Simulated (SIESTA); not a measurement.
Set up this calculation in SIESTA 5.4.2, as the native input.

* Task: band structure
* Functional: AM05
* Potentials or basis: PseudoDojo 0.4 standard (PBEsol files)
* Basis: DZP (energy shift 0.003 Ry; two zetas on semicore shells; d shell added on Sr)
* Grid cutoff: 800 Ry
* Energy shift: 0.003 Ry
* k mesh: 7 × 7 × 7
* Occupations: fermi-dirac, width 0.05 eV
* Spin: no spin polarisation

Crystal: SrNbO3.

```xyz
5
Lattice="4.0697 0.0000 0.0000 0.0000 4.0697 0.0000 0.0000 0.0000 4.0697" Properties=species:S:1:pos:R:3 pbc="T T T"
Nb    0.0000    0.0000    0.0000
Sr    2.0348    2.0348    2.0348
O     2.0348    0.0000    0.0000
O     0.0000    0.0000    2.0348
O     0.0000    2.0348    0.0000
```

The cell comes from a database or a generator and needn't be the stable form of this composition.

One way to write it, as run:

SrNbO3.fdf

```
SystemName                      SrNbO3
SystemLabel                     SrNbO3
NumberOfSpecies                 3
NumberOfAtoms                   5
%block ChemicalSpeciesLabel
  1  41 Nb
  2  38 Sr
  3   8 O
%endblock ChemicalSpeciesLabel

LatticeConstant                 1.0 Ang
%block LatticeVectors
     4.0696897567     0.0000000000     0.0000000000
     0.0000000000     4.0696897567     0.0000000000
     0.0000000000     0.0000000000     4.0696897567
%endblock LatticeVectors
AtomicCoordinatesFormat         Fractional
%block AtomicCoordinatesAndAtomicSpecies
     0.0000000000     0.0000000000     0.0000000000  1  Nb
     0.5000000000     0.5000000000     0.5000000000  2  Sr
     0.5000000000     0.0000000000     0.0000000000  3  O
     0.0000000000     0.0000000000     0.5000000000  3  O
     0.0000000000     0.5000000000     0.0000000000  3  O
%endblock AtomicCoordinatesAndAtomicSpecies

%block kgrid.MonkhorstPack
    7   0   0  0.0
    0   7   0  0.0
    0   0   7  0.0
%endblock kgrid.MonkhorstPack
XC.Functional                   GGA
XC.Authors                      AM05
PAO.BasisSize                   DZP
PAO.EnergyShift                 0.003 Ry
Mesh.Cutoff                     800 Ry
OccupationFunction              FD
ElectronicTemperature           0.05 eV
MaxSCFIterations                120
SCF.MustConverge                false
SCF.Mixer.Method                Pulay
SCF.Mixer.Weight                0.25
SCF.Mixer.History               8
SCF.DM.Tolerance                5.0e-05
SCF.H.Tolerance                 1.0e-03 eV
WriteForces                     true
Charge.Mulliken                 end
BandLinesScale                  ReciprocalLatticeVectors
%block BandLines
    1    0.000000   0.000000   0.000000  \Gamma
   11    0.000000   0.500000   0.000000  X
   11    0.500000   0.500000   0.000000  M
   15    0.000000   0.000000   0.000000  \Gamma
   18    0.500000   0.500000   0.500000  R
   15    0.000000   0.500000   0.000000  X
    1    0.500000   0.500000   0.000000  M
   11    0.500000   0.500000   0.500000  R
%endblock BandLines
%block PAO.Basis
  Nb 5
  n=4 0 2
    3.366 0.000
  n=5 0 2
    9.150 0.000
  n=4 1 2
    3.905 0.000
  n=5 1 1
    9.150
  n=4 2 2
    7.312 0.000
  Sr 5
  n=4 0 2
    3.897 0.000
  n=5 0 2
    9.500 0.000
  n=4 1 2
    4.631 0.000
  n=5 1 1
    9.500
  n=4 2 1
    7.000
%endblock PAO.Basis
```

Potentials or basis: PseudoDojo 0.4 standard (PBEsol files), DZP (energy shift 0.003 Ry; two zetas on semicore shells; d shell added on Sr).

Launch:

```console
$ siesta SrNbO3.fdf > SrNbO3.out 2>&1
```

Results of the run:

```
Pressure               : -2.6 GPa
Band gap on the k mesh : none (metal or under the smearing width)
```

Caveat: the potentials were made for another functional, which shifts forces and pressure; the basis of atomic orbitals isn't converged, which shifts pressures, moduli and gaps; an odd number of electrons without spin polarisation forces a metal; a magnetic or distorted state may lie lower.

Wall time 6.4 min on 1 thread of Intel(R) Xeon(R) Processor @ 2.50GHz (Skylake/Cascade Lake), with other jobs on the host, peak memory 0.53 GiB.
